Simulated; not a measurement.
**NbRu₃ (Pm-3m): electronic heat capacity and spin susceptibility from the density of states**

Level of theory: DFT PBE, scalar-relativistic, plane waves, PAW.

Cutoff 420 eV; k points 12×12×12 on the computed 4-atom cell (Γ-centred); Gaussian smearing, width 0.10 eV; no spin polarisation.

Relaxed cell: Pm-3m, a = 3.894 Å, b = 3.894 Å, c = 3.894 Å, α = 90.00°, β = 90.00°, γ = 90.00°, 4 atoms in the primitive cell. Whether it is the stable form of this composition wasn't checked.

The density of states at the Fermi level is 4.451 states/eV in the cell of 4 atoms (1 formula unit; both spins, tetrahedra on a 18×18×18 mesh).

Q: What Sommerfeld coefficient and Pauli susceptibility does this give?

A: Per formula unit N(E_F) = 4.451 states/eV. γ = (π²/3) k_B² N(E_F) N_A = 2.357 mJ/(mol K²) per state/eV, so γ = 10.5 mJ/(mol K²), a mole of formula units. χ_P = μ_B² N(E_F) N_A = 3.23×10⁻⁵ emu/mol per state/eV gives 14.4×10⁻⁵ emu/mol. This is the bare band result: a measured γ of the same phase is as a rule larger by a factor 1 + λ from phonons and spin fluctuations, the spin part of χ is larger by the Stoner factor, and a measured χ also holds orbital and core terms. N(E_F) at one energy is sensitive to the mesh where the density of states has sharp peaks.

Cost: 1 run of about 0.83 core-minutes, on Intel Xeon Platinum 8259CL (Skylake/Cascade Lake) (shared hosts).